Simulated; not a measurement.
A relaxation computed with an electronic-structure code, from input to last step.

```yaml
crystal:
  lattice:
    - [4.0641048831, 0.0, 0.0]
    - [-2.0320524415, 3.5196180724, 0.0]
    - [0.0, 0.0, 5.0200321798]
  atoms:
    - { symbol: Al, position: [0.3333333333, 0.6666666667, 0.1931627627] }
    - { symbol: Al, position: [0.6666666667, 0.3333333333, 0.8068372373] }
    - { symbol: Ni, position: [0.3333333333, 0.6666666667, 0.6890654136] }
    - { symbol: Ni, position: [0.6666666667, 0.3333333333, 0.3109345864] }
    - { symbol: Ni, position: [0.0, 0.0, 0.5] }
    - { symbol: Ni, position: [0.0, 0.0, 0.0] }
basis:
  ecutwfc: 420
kpoints:
  mp_grid: { grid: [12, 12, 8] }
hamiltonian:
  xc: pbe
scf:
  occupations: { method: gaussian, width: 0.1 }
output:
  forces: true
  stress: true
  eigenvalues: true
relax:
  adjacent_minimum: "off"
  f_tol: 0.01
  max_steps: 30
  cell: { stress_tol: 0.1, fix: [volume] }
```

```bash
dft run input.yaml --threads 1 --pin off --max-ram 2560MiB --backend cpu --events-out ev --progress --plain --runs-dir out
```

Level of theory: DFT PBE, scalar-relativistic, plane waves, PAW.

The volume is held at 1.03 times that of the relaxed cell.

Of 4 frames 3 are shown, positions in Å and forces in eV/Å; the SCF threshold varies from step to step. Steps run on the plane waves of an earlier cell, with a Pulay correction in the pressure. The basis is chosen afresh for the last frame, the zero of the energies, and at times for earlier ones too; energy and pressure step there, also at an unchanged geometry. Spin polarisation was left out; whether the Ni atoms would carry moments isn't shown by this run.

```xyz
6
Lattice="4.0641 0.0000 0.0000 -2.0321 3.5196 0.0000 0.0000 0.0000 5.0200" Properties=species:S:1:pos:R:3:forces:R:3 pbc="T T T" step=1 free_energy_over_end_meV_per_atom=0.03 pressure_GPa=-4.75
Al    0.0000    2.3464    0.9697    0.0000    0.0000    0.0208
Al    2.0321    1.1732    4.0503    0.0000    0.0000   -0.0208
Ni    0.0000    2.3464    3.4591    0.0000    0.0000    0.0046
Ni    2.0321    1.1732    1.5609    0.0000    0.0000   -0.0046
Ni    0.0000    0.0000    2.5100    0.0000    0.0000    0.0000
Ni    0.0000    0.0000    0.0000    0.0000    0.0000    0.0000
6
Lattice="4.0637 0.0000 0.0000 -2.0318 3.5192 0.0000 0.0000 0.0000 5.0211" Properties=species:S:1:pos:R:3:forces:R:3 pbc="T T T" step=2 free_energy_over_end_meV_per_atom=0.02 pressure_GPa=-4.74
Al    0.0000    2.3462    0.9711    0.0000    0.0000    0.0145
Al    2.0318    1.1731    4.0500    0.0000    0.0000   -0.0145
Ni    0.0000    2.3462    3.4605    0.0000    0.0000    0.0062
Ni    2.0318    1.1731    1.5606    0.0000    0.0000   -0.0062
Ni    0.0000    0.0000    2.5106    0.0000    0.0000    0.0000
Ni    0.0000    0.0000    0.0000    0.0000    0.0000    0.0000
6
Lattice="4.0630 0.0000 0.0000 -2.0315 3.5186 0.0000 0.0000 0.0000 5.0229" Properties=species:S:1:pos:R:3:forces:R:3 pbc="T T T" step=4 free_energy_over_end_meV_per_atom=0.00 pressure_GPa=-4.72
Al    0.0000    2.3458    0.9755    0.0000    0.0000   -0.0011
Al    2.0315    1.1729    4.0473    0.0000    0.0000    0.0011
Ni    0.0000    2.3458    3.4650    0.0000    0.0000    0.0042
Ni    2.0315    1.1729    1.5579    0.0000    0.0000   -0.0042
Ni    0.0000    0.0000    2.5114    0.0000    0.0000    0.0000
Ni    0.0000    0.0000    0.0000    0.0000    0.0000    0.0000
```

The run took 62 s on 1 thread of AMD EPYC 7R43 64-Core Processor (Zen 3), with other jobs on the host, peak memory 0.65 GiB.